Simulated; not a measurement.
A plane-wave DFT run (scalar-relativistic PAW potentials unless the input names others): input and command.

```yaml
crystal:
  lattice:
    - [3.7791144793, 0.0, 0.0]
    - [0.0, 3.7791144793, 0.0]
    - [0.0, 0.0, 5.873393937]
  atoms:
    - { symbol: Cu, position: [0.0, 0.0, 0.0] }
    - { symbol: Cu, position: [0.5, 0.5, 0.0] }
    - { symbol: Cu, position: [0.0, 0.5, 0.3012143134] }
    - { symbol: Cu, position: [0.5, 0.0, 0.6987856866] }
    - { symbol: As, position: [0.0, 0.5, 0.7140707228] }
    - { symbol: As, position: [0.5, 0.0, 0.2859292772] }
basis:
  ecutwfc: 500
kpoints:
  mp_grid: { grid: [10, 10, 6] }
hamiltonian:
  xc: r2scan
scf:
  max_iter: 60
output:
  forces: true
  eigenvalues: true
  stress: true
```

```bash
dft run input.yaml --threads 1 --pin off --max-ram 2560MiB --backend cpu --events-out ev --progress --plain --runs-dir out
```

Will this input run?

The program refuses it, because of no occupation method (scf.occupations: {"method": "gaussian", "width": 0.1} → not typed). With the sound run's settings it is accepted.

Abridged log:
```
Error: YAML parse error: `scf.occupations.method` is required: fixed only where the cell keeps a band gap throughout the run, explicit beside scf.occupations.values (under evaluate: without them), else a smearing such as fermi_dirac (scf.occupations.width is optional; its entry in the input reference gives the default)
```